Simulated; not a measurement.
## MnGa4: a faulty run and its cure

The input below was meant for crystalline MnGa4, with r2SCAN, plane waves and PAW.

```yaml
crystal:
  lattice:
    - [-2.77186439, 2.77186439, 2.77186439]
    - [2.77186439, -2.77186439, 2.77186439]
    - [2.77186439, 2.77186439, -2.77186439]
  atoms:
    - { symbol: Mn, position: [0.0, 0.0, 0.0], spin: 1.26 }
    - { symbol: Ga, position: [0.0, 0.0, 0.5] }
    - { symbol: Ga, position: [0.0, 0.5, 0.0] }
    - { symbol: Ga, position: [0.5, 0.0, 0.0] }
    - { symbol: Ga, position: [0.5, 0.5, 0.5] }
basis:
  ecutwfc: 110
kpoints:
  mp_grid: { grid: [10, 10, 10] }
hamiltonian:
  xc: r2scan
scf:
  occupations: { method: gaussian, width: 0.1 }
  max_iter: 76
output:
  forces: true
  stress: true
  eigenvalues: true
  populations: true
magnetization:
  spin_polarized: true
```

Command:

```bash
dft run input.yaml --threads 1 --pin off --max-ram 2560MiB --backend cpu --events-out ev --progress --plain --runs-dir out
```

Output, shortened (HF is the Harris–Foulkes energy, dr2 the density residual in eV):

```text
   ...
SCF 1 converged in 29 iterations: F = -18347.906347 eV  dr2 = 4.29e-12
Initial density: read from a saved state, or passed on in memory by an earlier SCF of this step, an earlier step, the calling program or the single point that the run made first
Starting moments: Σ|m| = 1.26 μB on 1 of 5 sites; this step starts from the density that it was given
spin=Collinear: Kerker preconditioning applied to the charge; magnetization (m = ρ↑ − ρ↓) channel mixes plain (no charge-response kernel on spin).
an SCF along what the orbitals of the run's state read of its open shells (or to have them read: on a GPU, or by another smearing), with the run's symmetry operations kept, reached no lower state that the run goes on to. This is no proof of a minimum
Starting moments: Σ|m| = 5 μB on 1 of 5 sites
SCF 2 converged in 22 iterations: F = -18347.906347 eV  dr2 = 1.86e-11
spin=Collinear: Kerker preconditioning applied to the charge; magnetization (m = ρ↑ − ρ↓) channel mixes plain (no charge-response kernel on spin).
an SCF towards Hund's moment on open shells that bore less, with the run's symmetry operations kept, reached no lower state that the run goes on to. This is no proof of a minimum
spin=Collinear: Kerker preconditioning applied to the charge; magnetization (m = ρ↑ − ρ↓) channel mixes plain (no charge-response kernel on spin).
SCF iter   2: HF=-18347.864739 eV  Δρ=4.72e-3 (↑4.72e-3 ↓3.20e-3) dr2=4.74e-3  dr2_τ=9.98e-4  dr2_m=1.21e-2  M=0.340 μB ∫|m|=0.669 μB
SCF iter   3: HF=-18347.905356 eV  Δρ=1.16e-3 (↑1.16e-3 ↓2.43e-4) dr2=1.60e-3  dr2_τ=3.64e-5  dr2_m=3.65e-4  M=0.042 μB ∫|m|=0.112 μB
SCF iter   4: HF=-18347.906344 eV  Δρ=1.19e-4 (↑1.19e-4 ↓3.81e-5) dr2=3.41e-5  dr2_τ=3.93e-7  dr2_m=1.63e-6  M=0.003 μB ∫|m|=0.009 μB
an SCF along what the orbitals of the run's state read of its open shells (or to have them read: on a GPU, or by another smearing), with the run's symmetry operations kept, reached no lower state that the run goes on to. This is no proof of a minimum
WARN: the starting moments were not kept: the SCF closed with an absolute magnetisation of 2.3e-5 μB, where they sum to 1.26 μB in size (1 site). That is at most 0.1 of that sum. Measured as dr2_m measures the in/out step, that magnetisation stands 1.0e-10 eV from none, at or under the dr2_threshold of 1.0e-7 eV: it is no larger than a step whose dr2_m would equal this threshold. The system may hold no moment …
this state was not tested for a lower state beside it, because the mixer in use, unlike msr1, does not test its closes by its own steps (another_mixer; see scf.mixing.algorithm and scf.lower_state_search)
SCF converged after 29 iterations
Magnetization: -0.0000 μB (33.5000 up, 33.5000 down)
Absolute magnetization: 0.0000 μB (∫|ρ↑−ρ↓|, with the PAW one-centre terms)
Per-site moments (μB) at R_I (Å): [(-1.2676e-5, 0.9902), (1.0082e-6, 0.9902), (1.0082e-6, 0.9902), (1.0082e-6, 0.9902), (1.0082e-6, 0.9902)]
Free energy (F): -18347.906347 eV
E sigma→0 (E₀):  -18347.902606 eV
Entropy (-TS):   -0.007481 eV (-1.496 meV/atom)
Fermi energy:    10.113892 eV
--- Forces (eV/Å), atoms counted from 1 ---
  atom   1  Mn    -0.00000000     0.00000000     0.00000000
  atom   2  Ga     0.00000000     0.00000000    -0.00000000
  atom   3  Ga     0.00000000    -0.00000000     0.00000000
  atom   4  Ga     0.00000000    -0.00000000     0.00000000
  atom   5  Ga     0.00000000    -0.00000000     0.00000000
--- Stress (GPa, compression-positive) ---
     -189.369114       0.000000       0.000000
       -0.000000    -189.369114       0.000000
       -0.000000       0.000000    -189.369114
  P = ⅓ Tr σ = -189.3691 GPa (-1893.691 kbar)
```

Question: The run finished without an error. What is wrong all the same?

Answer: The fault is a cutoff far under the potentials' need. The plane waves can't represent the pseudo-wavefunctions. The cure is the recommended cutoff.

Mended input, as a difference (which also takes the iteration limit and starting moments of the reference run):

```diff
 crystal:
   atoms:
-    - { symbol: Mn, position: [0.0, 0.0, 0.0], spin: 1.26 }
+    - { symbol: Mn, position: [0.0, 0.0, 0.0], spin: 1.24 }
 basis:
-  ecutwfc: 110
+  ecutwfc: 500
 scf:
-  max_iter: 76
```

Result of the mended run: a pressure of 0.18 GPa, no gap, site moments (μB) Mn +1.14. The faulty run's energy lay 144 eV per atom higher. The faulty run also carried warnings: seeded moment not kept; stability check not made.

Time of the mended run: 95 s on 1 thread of Arm Neoverse V1, on a shared host, peak memory 0.79 GiB.